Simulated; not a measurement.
## CaF2 with Co replacing Ca — gradients and hyperfine constants around a point defect

Defect: Co replacing Ca, neutral cell, 24 atoms; a supercell of CaF2 (fluorite type, Fm-3m) built from a refined structure from the COD, with the ions relaxed around the defect (PBE).

```cif
data_Ca7CoF16
_symmetry_space_group_name_H-M 'Fm-3m'
_symmetry_Int_Tables_number 225
_cell_length_a 10.9240
_cell_length_b 10.9240
_cell_length_c 10.9240
_cell_angle_alpha 90.000
_cell_angle_beta 90.000
_cell_angle_gamma 90.000
loop_
_atom_site_label
_atom_site_type_symbol
_atom_site_symmetry_multiplicity
_atom_site_Wyckoff_symbol
_atom_site_fract_x
_atom_site_fract_y
_atom_site_fract_z
Co Co 4 a 0.0000 0.0000 0.0000
Ca2 Ca 24 d 0.2500 0.2500 0.0000
Ca8 Ca 4 b 0.5000 0.5000 0.5000
F9 F 32 f 0.1204 0.1204 0.1204
F12 F 32 f 0.6261 0.3739 0.3739
```

One atom of each set is listed; the run and its k-mesh use a cell of 24 atoms with edges of 7.72, 7.72, 7.72 Å.

Level of theory: DFT, PBE, plane waves and PAW, scalar-relativistic, collinear spin, 420 eV cutoff, Γ-centred 3×3×3 k-points, Fermi–Dirac smearing 0.01 eV. Start moments as typed (μB): 3 on each Co, none on the rest.

C_Q = eQV_zz/h, which is 24.18 MHz for Q = 1 b and V_zz = 10²¹ V/m²; η = (V_xx − V_yy)/V_zz.

Moments used: Q(59Co) = 420.0 mb; Q(43Ca) = -40.80 mb. A dash for C_Q marks nuclei without such a moment.

A_iso = (2μ₀/3) g_e μB g_N μN ρ_s(0)/(2S h), the Fermi-contact part, from the all-electron spin density at the nucleus; none is given for heavy atoms that carry spin.

Task: What gradients do the nuclei at and around the defect feel?

Result: The cell carries 3 unpaired electrons (S = 3/2).

```tsv
site	atoms alike	distance (Å)	V_zz (10²¹ V/m²)	η	C_Q (MHz)	m (μB)	A_iso (MHz)
Co	1	0.00	0.00	–	0	2.66	-174.6 (59Co)
F9	8	2.28	3.64	0.00	–	0.03	44.4 (19F)
Ca2	6	3.86	0.49	0.00	-0.488	0.00	0.1 (43Ca)
F12	8	4.53	0.40	0.00	–	0.00	0.7 (19F)
Ca8	1	5.46	0.00	–	0	0.00	0.0 (43Ca)
```

In the pure host every site is cubic and has no gradient, so all of these come from the defect and its images.

The impurity has 8 F at 2.28 Å.

The defect repeats with the cell of 24 atoms, so it feels its images. Ca2, F12 and Ca8 lie about as near to a second image as to the first, so V_zz and η there (zeros too) aren't those beside a lone defect. The relaxation keeps the site symmetry m-3m of the start, so the impurity can't leave its site; a start off the site could end lower. Semilocal functionals spread defect spins too far and underestimate core polarisation. Measured constants also hold orbital terms, which on transition-metal ions can be as large as the contact part and opposite in sign.

Cost: the run behind this (24 atoms in its input) took 68 s of wall time on one thread of AMD EPYC 7R13 (Zen 3), with a peak memory of 0.95 GiB. Command: `dft run input.yaml --threads 1 --pin off --max-ram 3072MiB --backend cpu --events-out ev --progress --plain --runs-dir out`. The machine was shared, so the time is rough. The program was a development build.
